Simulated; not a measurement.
# MgV$_{2}$O$_{6}$: reading a single point

```xyz
9
Lattice="0.0000 3.5543 0.0000 4.7088 -1.7772 0.0000 2.5337 0.0000 -6.3443" Properties=species:S:1:pos:R:3 pbc="T T T"
V     4.5368    1.7772   -4.1644
V     2.7057    0.0000   -2.1799
O     6.1721    1.7772   -4.5908
O     1.0704    0.0000   -1.7536
Mg    0.0000    0.0000    0.0000
O     2.9192    1.7772   -2.7585
O     4.3233    0.0000   -3.5858
O     3.6753    1.7772   -5.6255
O     3.5672    0.0000   -0.7188
```

Single point with PBE, no spin polarisation. Cutoff 420 eV, PAW datasets, 6×6×3 Γ-centred k mesh, fermi-dirac filling (width 0.1 eV).

Which orbitals make up the band edges?

Within 0.7 eV of the edges, the states project mainly on O p (95 %) below the gap and on V d (73 %) and O p (23 %) above it.

What is the band gap?

The gap is 2.48 eV, indirect (the least direct gap found is 2.52 eV). A semilocal functional usually gives too small a gap.

Which atom feels the largest force, and which way?

The largest is on O3 (and as large on other atoms): 0.68 eV/Å, components (-0.67, 0.00, 0.11). It makes 5° with the line to a nearest neighbour, V1 at 1.69 Å, pointing towards it.

Describe some of the short contacts.

V–O at 1.69 Å: least valence density 1.46 e/Å³ and ELF 0.36 there. Mg–O at 2.05 Å: least valence density 0.27 e/Å³ and ELF 0.05 there, a closed-shell (ionic or weak) contact. Both are smooth PAW fields, read partly inside the augmentation spheres.

What is the formation energy?

-2.44 eV an atom against the elements' usual phases (free molecules for gases, crystals otherwise, with no correction for O₂ or N₂), so it is bound against them; other compounds may still compete. Relaxing would lower it.

Give the Bader charges.

Bader charges in e: Mg +1.76, V +2.22, O -1.06 to -0.99. In the mean V gives up most and O takes most.

What does the stress say?

The pressure is -4.8 GPa (compression positive), so with the atoms held at these fractions the cell would first shrink. The principal stresses -6.1, -4.8, -3.6 GPa differ, so its shape would change too.

Origin: a database entry at a rescaled volume. Caveats: no spin polarisation, so a magnetic state may lie lower.

Timing: the run behind this (9 atoms in its input) took 76 s on one thread (processor not recorded). The program was a development build.
